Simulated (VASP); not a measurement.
# Cr (I4/mmm) in VASP: a series of runs

Runs on Cr. Level: PBE. Tasks: single point.

All numbers are computed with VASP 6.6.1; they aren't measurements. Logs are shortened: lines on timing, memory, paths and dates and some standing lists are left out, and cuts for length are marked.

## (1) The cell of the first run

The structure is tetragonal, space group I4/mmm (No. 139). The conventional cell has a = 2.394 Å, b = 2.394 Å, c = 3.680 Å, α = 90.00°, β = 90.00°, γ = 90.00°. Cr (site symmetry 4/mmm) has 12 Cr at 2.39 to 2.50 Å as nearest neighbours.

This isn't the form of Cr at room conditions, which is bcc.

## (2) Single point, PBE (strain -0.080 along x and y, +0.000 along z, atoms carried along)

The input, INCAR:

```
PREC = Accurate ; ENCUT = 520
EDIFF = 1E-7 ; ISMEAR = 0
SIGMA = 0.15 ; LREAL = F
LASPH = T ; NELM = 100
ALGO = Fast ; ISIF = 2
LWAVE = F ; LCHARG = F
GGA = PE ; NBANDS = 12
```

The input, KPOINTS:

```
regular mesh
0
Gamma
  22 22 22
```

The input, POSCAR:

```
Cr
1.0
    0.0000000000      1.6928000000      1.8400000000
    1.6928000000      0.0000000000      1.8400000000
    1.6928000000      1.6928000000      0.0000000000
Cr
1
Direct
    0.0000000000      0.0000000000      0.0000000000
```

Potentials or basis: VASP PAW PBE potentials, release 64 (Cr_pv).

Run with:

```bash
$ cat potpaw_PBE.64/Cr_pv/POTCAR > POTCAR
$ mpirun -np 1 vasp_std > vasp.out
```

OUTCAR:

```text
PREC = Accurate
   ENCUT = 520
   EDIFF = 1E-7
   ISMEAR = 0
   LREAL = F
   LASPH = T
   NELM = 100
   ISIF = 2
   GGA = PE

 ion  position               nearest neighbor table
   1  0.000  0.000  0.000-

  LATTYP: Found a body centered tetragonal cell.
 ALAT       =     2.3939807184
 C/A-ratio  =     1.5371886548

  Lattice vectors:

 A1 = (  -1.6928000000,   0.0000000000,   1.8400000000)
 A2 = (   1.6928000000,   0.0000000000,   1.8400000000)
 A3 = (   0.0000000000,   1.6928000000,  -1.8400000000)

Analysis of symmetry for initial positions (statically):
=====================================================================
 Subroutine PRICEL returns:
 Original cell was already a primitive cell.

 Routine SETGRP: Setting up the symmetry group for a
 body centered tetragonal supercell.

 Subroutine GETGRP returns: Found 16 space group operations
 (whereof 16 operations were pure point group operations)
 out of a pool of 16 trial point group operations.

The static configuration has the point symmetry D_4h.

Analysis of symmetry for dynamics (positions and initial velocities):
=====================================================================
 Subroutine PRICEL returns:
 Original cell was already a primitive cell.

 Routine SETGRP: Setting up the symmetry group for a
 body centered tetragonal supercell.

 Subroutine GETGRP returns: Found 16 space group operations
 (whereof 16 operations were pure point group operations)
 out of a pool of 16 trial point group operations.

The dynamic configuration has the point symmetry D_4h.

 Subroutine INISYM returns: Found 16 space group operations
 (whereof 16 operations are pure point group operations),
 and found     1 'primitive' translations

----------------------------------------------------------------------------------------

                                     Primitive cell

  volume of cell :      10.5453

  direct lattice vectors                    reciprocal lattice vectors
     0.000000000  1.692800000  1.840000000    -0.295368620  0.295368620  0.271739130
     1.692800000  0.000000000  1.840000000     0.295368620 -0.295368620  0.271739130
     1.692800000  1.692800000  0.000000000     0.295368620  0.295368620 -0.271739130

  length of vectors
     2.500234357  2.500234357  2.393980718     0.498324591  0.498324591  0.498324591

  position of ions in fractional coordinates (direct lattice)
     0.000000000  0.000000000  0.000000000

  ion indices of the primitive-cell ions
   primitive index   ion index
                 1           1

----------------------------------------------------------------------------------------

 KPOINTS: regular mesh

Automatic generation of k-mesh.
 Grid dimensions read from file:
 generate k-points for:   22   22   22

 Generating k-lattice:

  Cartesian coordinates                     Fractional coordinates (reciprocal lattice)
    -0.013425846  0.013425846  0.012351779     0.045454545  0.000000000  0.000000000
     0.013425846 -0.013425846  0.012351779     0.000000000  0.045454545  0.000000000
     0.013425846  0.013425846 -0.012351779    -0.000000000 -0.000000000  0.045454545

  Length of vectors
     0.022651118  0.022651118  0.022651118

  Shift w.r.t. Gamma in fractional coordinates (k-lattice)
     0.000000000  0.000000000  0.000000000

 Subroutine IBZKPT returns following result:
 ===========================================

 Found    834 irreducible k-points:

 Following reciprocal coordinates:
            Coordinates               Weight
  0.000000  0.000000  0.000000      1.000000
  0.045455  0.000000  0.000000      8.000000
  0.090909  0.000000  0.000000      8.000000
  0.136364  0.000000  0.000000      8.000000
  0.181818  0.000000  0.000000      8.000000
  0.227273  0.000000  0.000000      8.000000
[... 16 lines left out ...]
  0.500000  0.045455  0.000000      8.000000
 -0.454545  0.045455  0.000000      8.000000
 [... further k-points ...]
   k-points           NKPTS =    834   k-points in BZ     NKDIM =    834   number of bands    NBANDS=     12
   number of dos      NEDOS =    301   number of ions     NIONS =      1
   total plane-waves  NPLWV =   7200
   dimension x,y,z NGX =    20 NGY =   20 NGZ =   18
   dimension x,y,z NGXF=    40 NGYF=   40 NGZF=   36
   ions per type =               1
   NGX,Y,Z   is equivalent  to a cutoff of  13.30, 13.30, 12.50 a.u.
   NGXF,Y,Z  is equivalent  to a cutoff of  26.60, 26.60, 25.00 a.u.
 SYSTEM =  unknown system
   PREC   = accura    normal or accurate (medium, high low for compatibility)
   ISTART =      0    job   : 0-new  1-cont  2-samecut
   ICHARG =      2    charge: 1-file 2-atom 10-const
   ISPIN  =      1    spin polarized calculation?
   LNONCOLLINEAR =      F non collinear calculations
   LSORBIT =      F    spin-orbit coupling
   LASPH  =      T    aspherical Exc in radial PAW
   ENCUT  =  520.0 eV  38.22 Ry    6.18 a.u.   4.65  4.65  4.45*2*pi/ulx,y,z
   NELM   =    100;   NELMIN=  2; NELMDL= -5     # of ELM steps
   EDIFF  = 0.1E-06   stopping-criterion for ELM
   LREAL  =      F    real-space projection
   EDIFFG = 0.1E-05   stopping-criterion for IOM
   NSW    =      0    number of steps for IOM
   IBRION =     -1    ionic relax: 0-MD 1-quasi-New 2-CG
   NFREE  =      0    steps in history (QN), initial steepest desc. (CG)
   ISIF   =      2    stress and relaxation
   ISYM   =      2    0-nonsym 1-usesym 2-fastsym
   POTIM  = 0.5000    time-step for ionic-motion
   TEBEG  =    0.0;   TEEND  =   0.0 temperature during run
   PSTRESS=    0.0 pullay stress
   NELECT =      12.0000    total number of electrons
   NUPDOWN=      -1.0000    fix difference up-down
   EMIN   =  10.00;   EMAX   =-10.00  energy-range for DOS
   EFERMI =   0.00;   METHOD = LEGACY
   ISMEAR =     0;   SIGMA  =   0.15  broadening in eV -4-tet -1-fermi 0-gaus
   EFERMI_NEDOS =   21; number of points for ismear=-14 and -15
   IALGO  =     68    algorithm
   IMIX   =      4    mixing-type and parameters
     AMIX     =   0.40;   BMIX     =  1.00
     AMIX_MAG =   1.60;   BMIX_MAG =  1.00
  volume/ion in A,a.u.               =      10.55        71.16
  Fermi-wavevector in a.u.,A,eV,Ry     =   1.709158  3.229840 39.745625  2.921221
  Thomas-Fermi vector in A             =   2.787693
   LORBIT       =      0    0 simple, 1 ext, 2 COOP (PROOUT), +10 PAW based schemes
   GGA     = PE    functional components
   LHFCALC =     F    Hartree Fock is set to
   AEXX    =    0.0000 exact exchange contribution
   IVDW    =     0    specifies the selected vdW correction
   LEPSILON=     F    determine dielectric tensor
   LRPA    =     F    only Hartree local field effects (RPA)
 non-spin polarized calculation
 RMM-DIIS sequential band-by-band and
 Gauss-broadening in eV      SIGMA  =   0.15
  energy-cutoff  :      520.00
  volume of cell :       10.55
 maximum number of plane-waves:       296
   NGX =  9   NGY =  9   NGZ =  9

 number of electron      12.0000000 magnetization

 Free energy of the ion-electron system (eV)
  ---------------------------------------------------
  ext. energy  EPLUGINS =         0.00000000
  ---------------------------------------------------
  free energy    TOTEN  =        -9.04335559 eV

  energy without entropy =       -9.02617077  energy(sigma->0) =       -9.03476318

 E-fermi :  12.1525     XC(G=0): -14.1948

 val. band max:       12.1523988842   @ k =  -0.2273   0.4091   0.3182
 cond. band min:      12.1543599923   @ k =   0.2727   0.0455   0.1364
 fundamental gap:      0.0019611081
 Fermi energy:        12.1524643741

 k-point     1 :       0.0000    0.0000    0.0000
  band No.  band energies     occupation
      1     -30.1643      2.00000
      2     -30.0909      2.00000
      3     -30.0909      2.00000
      4       4.1725      2.00000
      5      10.9345      2.00000
      6      11.8274      1.99782
      7      11.8274      1.99782
      8      12.9909      0.00000
      9      14.0687      0.00000
     10      19.6840      0.00000
     11      32.7463      0.00000
     12      37.0299      0.00000

 k-point     2 :       0.0455    0.0000    0.0000
  band No.  band energies     occupation
      1     -30.1753      2.00000
      2     -30.1107      2.00000
      3     -30.0927      2.00000
      4       4.2667      2.00000
      5      10.9507      2.00000
      6      11.7942      1.99927
      7      11.8601      1.99416
      8      12.9812      0.00000
      9      14.0405      0.00000
     10      19.6840      0.00000
     11      32.8078      0.00000
     12      36.8726      0.00000

 k-point     3 :       0.0909    0.0000    0.0000
  band No.  band energies     occupation
      1     -30.2274      2.00000
      2     -30.1484      2.00000
      3     -30.0979      2.00000
      4       4.5434      2.00000
      5      10.9790      2.00000
      6      11.7113      1.99997
      7      11.9518      1.94145
      8      12.9678      0.00000
      9      13.9638      0.00000
     10      19.6839      0.00000
     11      32.9341      0.00000
     12      36.1110      0.00000
[... 286 lines left out ...]
 k-point    23 :       0.5000    0.0455    0.0000
  band No.  band energies     occupation
      1     -31.3378      2.00000
      2     -30.3734      2.00000
      3     -30.1830      2.00000
      4       7.6876      2.00000
      5      10.8360      2.00000
      6      11.8702      1.99221
      7      12.9391      0.00000
      8      14.8297      0.00000
      9      15.4414      0.00000
     10      19.6791      0.00000
     11      22.9905      0.00000
     12      31.2598      0.00000

 k-point    24 :      -0.4545    0.0455    0.0000
  band No.  band energies     occupation
      1     -31.3364      2.00000
      2     -30.3750      2.00000
      3     -30.1782      2.00000
      4       7.6891      2.00000
      5      10.8711      2.00000
      6      11.8638      1.99350
      7      12.8568      0.00000
      8      14.7581      0.00000
      9      15.5038      0.00000
     10      19.6793      0.00000
     11      23.0614      0.00000
     12      31.2585      0.00000

 [... further k-points ...]

------------------------ aborting loop because EDIFF is reached ----------------------------------------

  FORCE on cell =-STRESS in cart. coord.  units (eV):
  Direction    XX          YY          ZZ          XY          YZ          ZX
  --------------------------------------------------------------------------------------
  -------------------------------------------------------------------------------------
  Total        1.9308496      1.9308496      3.1597536      0.0000000     -0.0000000     -0.0000000
  in kB      293.3593404    293.3593404    480.0701190      0.0000000     -0.0000000     -0.0000000
  external PRESSURE =     355.5962666 kB  Pullay stress =       0.0000000 kB

 VOLUME and BASIS-vectors are now :
 -----------------------------------------------------------------------------
  energy-cutoff  :      520.00
  volume of cell :       10.55
      direct lattice vectors                 reciprocal lattice vectors
     0.000000000  1.692800000  1.840000000    -0.295368620  0.295368620  0.271739130
     1.692800000  0.000000000  1.840000000     0.295368620 -0.295368620  0.271739130
     1.692800000  1.692800000  0.000000000     0.295368620  0.295368620 -0.271739130

 POSITION                                       TOTAL-FORCE (eV/Angst)
 -----------------------------------------------------------------------------------
      0.00000      0.00000      0.00000         0.000000      0.000000     -0.000000
 -----------------------------------------------------------------------------------
    total drift:                                0.000000     -0.000000      0.000000

  FREE ENERGIE OF THE ION-ELECTRON SYSTEM (eV)
  ---------------------------------------------------
  free  energy   TOTEN  =        -9.0433555943 eV

  energy  without entropy=       -9.0261707711  energy(sigma->0) =       -9.03476318
```

Run time: 45 s. Hardware: 1 thread of Intel Xeon 6975P-C (Granite Rapids), shared host; peak memory 0.21 GiB.

What came out:

| Quantity | Value |
| --- | --- |
| Free energy | -9.0434 eV |
| Pressure | 35.6 GPa |
| Band gap on the k mesh | none (metal or under the smearing width) |

Stress tensor (GPa, compression positive):
```
29.34  0.00  0.00
 0.00 29.34  0.00
 0.00  0.00 48.01
```

Levels at points of the mesh, in eV from the Fermi level:
```tsv
k point	band 3	band 4	band 5	band 6	band 7	band 8	band 9	band 10
(0.00, 0.00, 0.00)	-42.24	-7.98	-1.22	-0.33	-0.33	0.84	1.92	7.53
(0.50, 0.00, 0.00)	-42.33	-4.53	-1.25	-0.34	1.06	2.67	3.01	7.53
(0.50, 0.50, 0.00)	-42.57	-4.87	-3.85	2.87	2.89	3.17	3.17	7.53
(0.50, 0.00, 0.50)	-42.68	-4.94	-4.00	2.73	2.85	3.60	5.01	7.53
```

Caveat: so large a pressure means that the cell lies far from this level's equilibrium, or that cutoff or potentials fall short; the run has no spin polarisation.

[end of part 1 of 2]
